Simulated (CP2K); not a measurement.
# PbS (Galena) (Fm-3m) in CP2K: a series of runs

The runs below take PbS (Galena) through single point, equation of state, with LDA.

Everything below comes from runs of CP2K 2026.2. Logs are shortened: lines on timing, memory, paths and dates and some standing lists are left out, and cuts for length are marked.

**1. Starting point**

The structure is cubic, space group Fm-3m (No. 225). Conventional cell: a = 5.931 Å, b = 5.931 Å, c = 5.931 Å, α = 90.00°, β = 90.00°, γ = 90.00°. Pb (site symmetry m-3m) is surrounded by 6 S at 2.97 Å. S (site symmetry m-3m) has 6 Pb at 2.97 Å as nearest neighbours.

**2. Single point, LDA, 26.09 Å³/atom**

Contents of pbs_eos.inp:

```
&GLOBAL
  PROJECT pbs_eos
  RUN_TYPE ENERGY_FORCE
  PRINT_LEVEL LOW
&END GLOBAL
&FORCE_EVAL
  METHOD QS
  STRESS_TENSOR ANALYTICAL
  &DFT
    BASIS_SET_FILE_NAME BASIS_MOLOPT_UZH
    POTENTIAL_FILE_NAME GTH_POTENTIALS
    &MGRID
      CUTOFF 450
      REL_CUTOFF 60
      NGRIDS 4
    &END MGRID
    &QS
      METHOD GPW
      EPS_DEFAULT 1.0E-9
    &END QS
    &KPOINTS
      SCHEME MONKHORST-PACK 8 8 8
      GAMMA_CENTERED T
      SYMMETRY T
      SYMMETRY_BACKEND SPGLIB
    &END KPOINTS
    &SCF
      SCF_GUESS ATOMIC
      EPS_SCF 1.0E-6
      MAX_SCF 100
      ADDED_MOS 10
      CHOLESKY OFF
      EPS_EIGVAL 1.0E-7
      &DIAGONALIZATION ON
        ALGORITHM STANDARD
      &END DIAGONALIZATION
      &MIXING ON
        METHOD BROYDEN_MIXING
        ALPHA 0.4
        BETA 1.5
        NBUFFER 8
      &END MIXING
      &SMEAR ON
        METHOD FERMI_DIRAC
        ELECTRONIC_TEMPERATURE 580.23
      &END SMEAR
    &END SCF
    &XC
      &XC_FUNCTIONAL
        &LDA_X
        &END LDA_X
        &LDA_C_PW
        &END LDA_C_PW
      &END XC_FUNCTIONAL
    &END XC
    &PRINT
      &KPOINTS ON
      &END KPOINTS
      &MULLIKEN ON
      &END MULLIKEN
      &MO ON
        ENERGIES T
        OCCUPATION_NUMBERS T
        &EACH
          QS_SCF 0
        &END EACH
        ADD_LAST NUMERIC
      &END MO
    &END PRINT
  &END DFT
  &SUBSYS
    &CELL
      A 4.1942038726 0.0000000000 0.0000000000
      B 2.0971019363 3.6322871023 0.0000000000
      C 2.0971019363 1.2107623674 3.4245531217
      PERIODIC XYZ
    &END CELL
    &COORD
      SCALED
      Pb  0.0000000000 0.0000000000 0.0000000000
      S   0.5000000000 0.5000000000 0.5000000000
    &END COORD
    &KIND Pb
      BASIS_SET TZVP-MOLOPT-PBE-GTH-q4
      POTENTIAL GTH-PADE-q4
    &END KIND
    &KIND S
      BASIS_SET TZVP-MOLOPT-PBE-GTH-q6
      POTENTIAL GTH-PADE-q6
    &END KIND
    &PRINT
      &ATOMIC_COORDINATES ON
      &END ATOMIC_COORDINATES
      &CELL ON
      &END CELL
    &END PRINT
  &END SUBSYS
  &PRINT
    &FORCES ON
    &END FORCES
    &STRESS_TENSOR ON
    &END STRESS_TENSOR
  &END PRINT
&END FORCE_EVAL
```

Potentials or basis: GTH_POTENTIALS Pb GTH-PADE-q4, S GTH-PADE-q6; TZVP-MOLOPT-PBE-GTH basis.

Started as:

```sh
> OMP_NUM_THREADS=1 cp2k.psmp -i pbs_eos.inp -o pbs_eos.out
```

pbs_eos.out:

```text

 CP2K| version string:                                       CP2K version 2026.2
 CP2K| Input file name                                               pbs_eos.inp

 GLOBAL| Force Environment number                                              1
 GLOBAL| Basis set file name                                    BASIS_MOLOPT_UZH
 GLOBAL| Potential file name                                      GTH_POTENTIALS
 GLOBAL| MM Potential file name                                     MM_POTENTIAL
 GLOBAL| Coordinate file name                                      __STD_INPUT__
 GLOBAL| Method name                                                        CP2K
 GLOBAL| Project name                                                    pbs_eos
 GLOBAL| Run type                                                   ENERGY_FORCE
 GLOBAL| FFT library                                                       FFTW3
[... 6 lines left out ...]
 GLOBAL| Total number of message passing processes                             1
 GLOBAL| Number of threads for this process                                    1
 GLOBAL| CPU model name                          AMD EPYC 7R43 64-Core Processor

 CELL| Volume [angstrom^3]:                                            52.171535
 CELL| Vector a [angstrom]:       4.194     0.000     0.000   |a| =     4.194204
 CELL| Vector b [angstrom]:       2.097     3.632     0.000   |b| =     4.194204
 CELL| Vector c [angstrom]:       2.097     1.211     3.425   |c| =     4.194204
 CELL| Angle (b,c), alpha [degree]:                                    60.000000
 CELL| Angle (a,c), beta  [degree]:                                    60.000000
 CELL| Angle (a,b), gamma [degree]:                                    60.000000
 CELL| Numerically orthorhombic:                                              NO
 CELL| Periodicity                                                           XYZ

 CELL_REF| Volume [angstrom^3]:                                        52.171535
 CELL_REF| Vector a [angstrom     4.194     0.000     0.000   |a| =     4.194204
 CELL_REF| Vector b [angstrom     2.097     3.632     0.000   |b| =     4.194204
 CELL_REF| Vector c [angstrom     2.097     1.211     3.425   |c| =     4.194204
 CELL_REF| Angle (b,c), alpha [degree]:                                60.000000
 CELL_REF| Angle (a,c), beta  [degree]:                                60.000000
 CELL_REF| Angle (a,b), gamma [degree]:                                60.000000
 CELL_REF| Numerically orthorhombic:                                          NO
 CELL_REF| Periodicity                                                       XYZ
[... 9 lines left out ...]
 TOTAL NUMBERS AND MAXIMUM NUMBERS

  Total number of            - Atomic kinds:                                   2
                             - Atoms:                                          2
                             - Shell sets:                                     2
                             - Shells:                                        14
                             - Primitive Cartesian functions:                  8
                             - Cartesian basis functions:                     36
                             - Spherical basis functions:                     34

[... 111 lines left out ...]

  Overlap energy of the core charge distribution:               0.00000000000158
  Self energy of the core charge distribution:                -31.48889231484008
  Core Hamiltonian energy:                                      6.67682158772137
  Hartree energy:                                              14.09732789459856
  Exchange-correlation energy:                                 -3.20882739791471
  Electronic entropic energy:                                  -0.00001674169561
  Fermi energy:                                                 0.14535783378183

  Total energy:                                               -13.92358697213528
  Total energy (extrapolated to T->0):                        -13.92357860128747

 MO| EIGENVALUES AND OCCUPATION NUMBERS FOR K POINT 1
 MO|
 MO|  Index      Eigenvalue [a.u.]        Eigenvalue [eV]             Occupation
 MO|      1              -0.320976              -8.734207               2.000000
 MO|      2              -0.174020              -4.735314               2.000000
 MO|      3               0.072482               1.972341               2.000000
 MO|      4               0.072482               1.972345               2.000000
 MO|      5               0.119787               3.259572               1.999998
 MO|      6               0.179329               4.879791               0.000000
 MO|      7               0.221003               6.013786               0.000000
 MO|      8               0.221003               6.013789               0.000000
 MO|      9               0.452582              12.315378               0.000000
 MO|     10               0.540216              14.700023               0.000000
 MO|     11               0.540217              14.700048               0.000000
 MO|     12               0.611182              16.631105               0.000000
 MO|     13               0.700863              19.071464               0.000000
[... 268 lines left out ...]
 MO|      4               0.041000               1.115669               2.000000
 MO|      5               0.097298               2.647625               2.000000
 MO|      6               0.204312               5.559623               0.000000
 MO|      7               0.254968               6.938027               0.000000
 MO|      8               0.294211               8.005900               0.000000
 MO|      9               0.419410              11.412740               0.000000
 MO|     10               0.550949              14.992077               0.000000
 MO|     11               0.585272              15.926059               0.000000
 MO|     12               0.618360              16.826431               0.000000
 MO|     13               0.645218              17.557272               0.000000
 MO|     14               0.752595              20.479149               0.000000
 MO|     15               0.768705              20.917515               0.000000
 MO| Sum:                                                              10.000000
 MO| E(Fermi):            0.145358 a.u.          3.955388 eV

 [... the levels of further k-points ...]

 !-----------------------------------------------------------------------------!
                     Mulliken Population Analysis

 #  Atom  Element  Kind  Atomic population                           Net charge
       1     Pb       1          3.290986                              0.709014
       2     S        2          6.709014                             -0.709014
 # Total charge                             10.000000                  0.000000

 !-----------------------------------------------------------------------------!

 ENERGY| Total FORCE_EVAL ( QS ) energy [hartree]            -13.923588039902873

 FORCES| Atomic forces [hartree/bohr]
 FORCES|   Atom     x               y               z               |f|
 FORCES|      1  1.10799840E-15 -1.59955845E-16 -1.24781008E-15   1.67638788E-15
 FORCES|      2  4.64571738E-15 -3.89070028E-15  6.24916377E-16   6.09186007E-15
 FORCES| Sum     5.75371578E-15 -4.05065612E-15 -6.22893704E-16
 FORCES| Total atomic force                                       7.06406801E-15

 STRESS| Analytical stress tensor [bar]
 STRESS|                        x                   y                   z
 STRESS|      x       -3.45807156547E+04   2.31695716319E-02  -2.37215672241E-02
 STRESS|      y        2.31695716319E-02  -3.45850666293E+04  -3.13560355010E+00
 STRESS|      z       -2.37215672241E-02  -3.13560355010E+00  -3.45828967029E+04
 STRESS| 1/3 Trace                                            -3.45828929956E+04
 STRESS| Determinant                                          -4.13603264042E+13

 STRESS| Eigenvectors and eigenvalues of the analytical stress tensor [bar]
 STRESS|                        1                   2                   3
 STRESS| Eigenvalues  -3.45872996747E+04  -3.45807314787E+04  -3.45806478335E+04
 STRESS|      x          -0.000776476341      0.900429005738     -0.435002301960
 STRESS|      y           0.814554821097     -0.251769418914     -0.522601763417
 STRESS|      z           0.580086063021      0.354739010155      0.733253294682
```

Run time: 21 s. Hardware: 1 thread of AMD EPYC 7R43 (Zen 3), shared host; peak memory 0.3 GiB.

Results:

```
Free energy            : -378.8801 eV
Pressure               : -3.5 GPa
Band gap on the k mesh : 0.24 eV, direct
Mulliken charges       : Pb +0.71; S -0.71 e
```

Caveat: Mulliken charges move with the basis; spin-orbit coupling is left out, which as a rule narrows the gap of such compounds by several tenths of an eV; the basis of atomic orbitals isn't converged, which shifts pressures, moduli and gaps.

**3. Single point, LDA, 25.56 Å³/atom (volume scaled by 0.98)**

pbs_eos.inp: that of step 2 with these lines changed.

```diff
@@ -11,2 +11,3 @@
     POTENTIAL_FILE_NAME GTH_POTENTIALS
+    WFN_RESTART_FILE_NAME previous-RESTART.kp
     &MGRID
@@ -27,3 +28,3 @@
     &SCF
-      SCF_GUESS ATOMIC
+      SCF_GUESS RESTART
       EPS_SCF 1.0E-6
@@ -72,5 +73,5 @@
     &CELL
-      A 4.1942038726 0.0000000000 0.0000000000
-      B 2.0971019363 3.6322871023 0.0000000000
-      C 2.0971019363 1.2107623674 3.4245531217
+      A 4.1660540051 0.0000000000 0.0000000000
+      B 2.0830270026 3.6079086020 0.0000000000
+      C 2.0830270026 1.2026362006 3.4015688512
       PERIODIC XYZ
```

Potentials or basis: GTH_POTENTIALS Pb GTH-PADE-q4, S GTH-PADE-q6; TZVP-MOLOPT-PBE-GTH basis.

Started as:

```sh
> OMP_NUM_THREADS=1 cp2k.psmp -i pbs_eos.inp -o pbs_eos.out
```

Run time: 29 s. Hardware: 1 thread of AMD EPYC 7R43 (Zen 3), shared host; peak memory 0.3 GiB.

The run converged. Its results:

| Property | Result |
| --- | --- |
| Free energy | -378.8994 eV |
| Pressure | -2.4 GPa |
| Band gap on the k mesh | 0.17 eV, direct |
| Mulliken charges | Pb +0.71; S -0.71 e |

Caveat: Mulliken charges move with the basis; spin-orbit coupling is left out, which as a rule narrows the gap of such compounds by several tenths of an eV; the basis of atomic orbitals isn't converged, which shifts pressures, moduli and gaps.

**4. Single point, LDA, 26.61 Å³/atom (volume scaled by 1.02)**

pbs_eos.inp: that of step 3 with these lines changed.

```diff
@@ -73,5 +73,5 @@
     &CELL
-      A 4.1660540051 0.0000000000 0.0000000000
-      B 2.0830270026 3.6079086020 0.0000000000
-      C 2.0830270026 1.2026362006 3.4015688512
+      A 4.2219808667 0.0000000000 0.0000000000
+      B 2.1109904333 3.6563426848 0.0000000000
+      C 2.1109904333 1.2187808949 3.4472329424
       PERIODIC XYZ
```

Started as:

```sh
> OMP_NUM_THREADS=1 cp2k.psmp -i pbs_eos.inp -o pbs_eos.out
```

It took 26 s on 1 thread of AMD EPYC 7R43 (Zen 3), shared host; peak memory 0.29 GiB.

It converged, with:

| Item | Value |
| --- | --- |
| Free energy | -378.8545 eV |
| Pressure | -4.4 GPa |
| Band gap on the k mesh | 0.30 eV, direct |
| Mulliken charges | Pb +0.71; S -0.71 e |

Caveat: Mulliken charges move with the basis; spin-orbit coupling is left out, which as a rule narrows the gap of such compounds by several tenths of an eV; the basis of atomic orbitals isn't converged, which shifts pressures, moduli and gaps.

**5. Single point, LDA, 25.04 Å³/atom (volume scaled by 0.96)**

pbs_eos.inp: that of step 4 with these lines changed.

```diff
@@ -73,5 +73,5 @@
     &CELL
-      A 4.2219808667 0.0000000000 0.0000000000
-      B 2.1109904333 3.6563426848 0.0000000000
-      C 2.1109904333 1.2187808949 3.4472329424
+      A 4.1375184931 0.0000000000 0.0000000000
+      B 2.0687592466 3.5831961237 0.0000000000
+      C 2.0687592466 1.1943987079 3.3782697032
       PERIODIC XYZ
```

Started as:

```sh
> OMP_NUM_THREADS=1 cp2k.psmp -i pbs_eos.inp -o pbs_eos.out
```

It took 21 s on 1 thread of AMD EPYC 7R43 (Zen 3), shared host; peak memory 0.3 GiB.

It converged, with:

```
Free energy            : -378.9117 eV
Pressure               : -1.3 GPa
Band gap on the k mesh : 0.09 eV, direct
Mulliken charges       : Pb +0.71; S -0.71 e
```

Caveat: Mulliken charges move with the basis; spin-orbit coupling is left out, which as a rule narrows the gap of such compounds by several tenths of an eV; the basis of atomic orbitals isn't converged, which shifts pressures, moduli and gaps.

**6. Single point, LDA, 27.13 Å³/atom (volume scaled by 1.04)**

pbs_eos.inp: that of step 5 with these lines changed.

```diff
@@ -73,5 +73,5 @@
     &CELL
-      A 4.1375184931 0.0000000000 0.0000000000
-      B 2.0687592466 3.5831961237 0.0000000000
-      C 2.0687592466 1.1943987079 3.3782697032
+      A 4.2493970951 0.0000000000 0.0000000000
+      B 2.1246985475 3.6800858351 0.0000000000
+      C 2.1246985475 1.2266952783 3.4696181991
       PERIODIC XYZ
```

Potentials or basis: GTH_POTENTIALS Pb GTH-PADE-q4, S GTH-PADE-q6; TZVP-MOLOPT-PBE-GTH basis.

Started as:

```sh
> OMP_NUM_THREADS=1 cp2k.psmp -i pbs_eos.inp -o pbs_eos.out
```

Run time: 16 s. Hardware: 1 thread of AMD EPYC 7R43 (Zen 3), shared host; peak memory 0.33 GiB.

The run converged. Its results:

```
Free energy            : -378.8233 eV
Pressure               : -5.2 GPa
Band gap on the k mesh : 0.36 eV, direct
Mulliken charges       : Pb +0.70; S -0.70 e
```

Caveat: Mulliken charges move with the basis; spin-orbit coupling is left out, which as a rule narrows the gap of such compounds by several tenths of an eV; the basis of atomic orbitals isn't converged, which shifts pressures, moduli and gaps.

**7. Single point, LDA, 24.52 Å³/atom (volume scaled by 0.94)**

pbs_eos.inp: that of step 6 with these lines changed.

```diff
@@ -73,5 +73,5 @@
     &CELL
-      A 4.2493970951 0.0000000000 0.0000000000
-      B 2.1246985475 3.6800858351 0.0000000000
-      C 2.1246985475 1.2266952783 3.4696181991
+      A 4.1085838507 0.0000000000 0.0000000000
+      B 2.0542919254 3.5581379883 0.0000000000
+      C 2.0542919254 1.1860459961 3.3546446666
       PERIODIC XYZ
```

Started as:

```sh
> OMP_NUM_THREADS=1 cp2k.psmp -i pbs_eos.inp -o pbs_eos.out
```

It took 26 s on 1 thread of AMD EPYC 7R43 (Zen 3), shared host; peak memory 0.29 GiB.

It converged, with:

```yaml
Free_energy: -378.9162 eV
Pressure: -0.1 GPa
Band_gap_on_the_k_mesh: 0.01 eV, direct
Mulliken_charges: Pb +0.72; S -0.72 e
```

Caveat: Mulliken charges move with the basis; spin-orbit coupling is left out, which as a rule narrows the gap of such compounds by several tenths of an eV; the basis of atomic orbitals isn't converged, which shifts pressures, moduli and gaps.

**8. Single point, LDA, 27.65 Å³/atom (volume scaled by 1.06)**

pbs_eos.inp: that of step 7 with these lines changed.

```diff
@@ -73,5 +73,5 @@
     &CELL
-      A 4.1085838507 0.0000000000 0.0000000000
-      B 2.0542919254 3.5581379883 0.0000000000
-      C 2.0542919254 1.1860459961 3.3546446666
+      A 4.2764640484 0.0000000000 0.0000000000
+      B 2.1382320242 3.7035265042 0.0000000000
+      C 2.1382320242 1.2345088347 3.4917182740
       PERIODIC XYZ
```

Started as:

```sh
> OMP_NUM_THREADS=1 cp2k.psmp -i pbs_eos.inp -o pbs_eos.out
```

Run time: 26 s. Hardware: 1 thread of AMD EPYC 7R43 (Zen 3), shared host; peak memory 0.32 GiB.

Results (log left out):

```
Free energy            : -378.7871 eV
Pressure               : -5.9 GPa
Band gap on the k mesh : 0.41 eV, direct
Mulliken charges       : Pb +0.70; S -0.70 e
```

Caveat: Mulliken charges move with the basis; spin-orbit coupling is left out, which as a rule narrows the gap of such compounds by several tenths of an eV; the basis of atomic orbitals isn't converged, which shifts pressures, moduli and gaps.

**9. Equation of state, LDA**

Potentials or basis: GTH_POTENTIALS Pb GTH-PADE-q4, S GTH-PADE-q6; TZVP-MOLOPT-PBE-GTH basis.

This step only gathers the single runs of the series.

What came out:

```yaml
Equilibrium_volume: "24.50 Å³/atom (rough: see the caveat)"
Bulk_modulus: 63 GPa (rough)
```

Energy against volume, from the lowest point:
```tsv
volume (Å³/atom)	energy (meV/atom)
24.521	0.00
25.042	2.27
25.564	8.42
26.086	18.06
26.607	30.84
27.129	46.44
27.651	64.57
```

Caveat: the minimum lies near or beyond the end of the volumes run; the basis of atomic orbitals isn't converged, which shifts pressures, moduli and gaps. The run has no spin-orbit coupling, so splittings on Pb are missing.

**10. The reference run**

An earlier run on the cell as given: functional PBEsol; potentials or basis POTENTIAL_UZH Pb GTH-PBE-q4, S GTH-PBE-q6; TZVP-MOLOPT-PBE-GTH basis; density cutoff 6123 eV; k mesh 8 × 8 × 8; occupations fermi-dirac, width 0.05 eV; no spin polarisation.

* Pressure: 1.5 GPa
* Band gap on the k mesh: 0.10 eV, direct
* Mulliken charges: Pb +0.79; S -0.79 e
* Hirshfeld charges: Pb +0.26; S -0.26 e
